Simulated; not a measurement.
**Moment against volume in MnRh (P4/mmm)**

The reference geometry is a structure as deposited in COD; nothing is relaxed.

Common settings: PBE, 12×12×9 k mesh, Fermi–Dirac smearing of 0.05 eV. PAW means the program on its default frozen-core files; LAPW is all-electron LAPW. Site moments are integrated in spheres about the atoms, whose radii differ between the methods.

The reference run was typed so:

```yaml
crystal:
  lattice:
    - [2.7789296501, 0.0, 0.0]
    - [0.0, 2.7789296501, 0.0]
    - [0.0, 0.0, 3.56]
  atoms:
    - { symbol: Mn, position: [0.0, 0.0, 0.0], spin: 4.0 }
    - { symbol: Rh, position: [0.5, 0.5, 0.5] }
magnetization:
  spin_polarized: true
kpoints:
  mp_grid: { grid: [12, 12, 9] }
scf:
  occupations: { method: fermi_dirac, width: 0.05 }
  lower_state_search: "off"
hamiltonian:
  xc: pbe
  pseudopotentials: { kind: paw }
output:
  forces: true
  stress: true
  eigenvalues: true
  populations: true
```

Command: `dft run input.yaml --threads 1 --pin off --max-ram 3072MiB --backend cpu --events-out ev --progress --plain --runs-dir out`

The input for «volume scaled by 0.85» by LAPW differs from it in these lines, output keys apart:

```diff
-    - [2.7789296501, 0.0, 0.0]
-    - [0.0, 2.7789296501, 0.0]
-    - [0.0, 0.0, 3.56]
+    - [2.6323917909, 0.0, 0.0]
+    - [0.0, 2.6323917909, 0.0]
+    - [0.0, 0.0, 3.3722749244]
-  pseudopotentials: { kind: paw }
+  pseudopotentials: { kind: all_electron, lapw: { basis_error: 0.001 } }
```

The cell shown is scaled evenly to other volumes, and every spin-polarised run starts from the same moments.

```tsv
V/V₀	Å³/atom	M PAW (μB/cell)	M LAPW (μB/cell)	largest site moment, PAW (μB)	P PAW (GPa)	P LAPW (GPa)	F − F(unpolarised), PAW (meV/atom)
0.72	9.90	0.32	0.39	0.31	107.3	107.5	0
0.8	11.00	1.15	1.15	1.13	50.1	50.1	-23
0.85	11.68	1.37	1.37	1.36	26.0	26.1	-43
0.9	12.37	1.81	–	1.79	10.5	–	?
0.95	13.06	3.12	–	2.98	9.3	–	-142
1	13.75	3.44	3.43	3.25	0.7	0.7	-231
1.05	14.43	3.63	–	3.44	-6.3	–	?
1.1	15.12	3.76	3.76	3.58	-11.7	-11.7	-409
1.18	16.22	3.95	3.95	3.78	-17.5	-17.5	?
```

Task: What belongs in the row "0.9", column "F − F(unpolarised), PAW (meV/atom)"?

Result: -72.

Task: What belongs in the row "1.18", column "F − F(unpolarised), PAW (meV/atom)"?

Result: -544.

Task: Give the missing entry: row "1.05", column "F − F(unpolarised), PAW (meV/atom)".

Result: -321.

The moments survive down to the smallest volume, V/V₀ = 0.72 at 107 GPa, where the largest is 0.31 μB. Between V/V₀ = 0.95 and 0.9 the largest moment drops from 2.98 to 1.79 μB.

Task: How fast does the largest site moment change with volume about V₀?

Result: d ln m/d ln V ≈ ln(3.437/2.976)/ln(1.05/0.95) = 1.44. A value over one marks an itinerant moment that hangs on the bandwidth.

 The runs typed with the search for lower states off end where their start leads. None of this fixes the real material's magnetic order: only patterns that fit the cell were computed, at zero temperature, with a functional that can overstate moments.

Time and hardware: 24 timed runs behind this (inputs of 2 atoms) took 3.4 s to 3 min of wall time each (median 17 s), on one thread of Arm Neoverse V1. The hosts were shared, so the times are rough. The program was a development build.
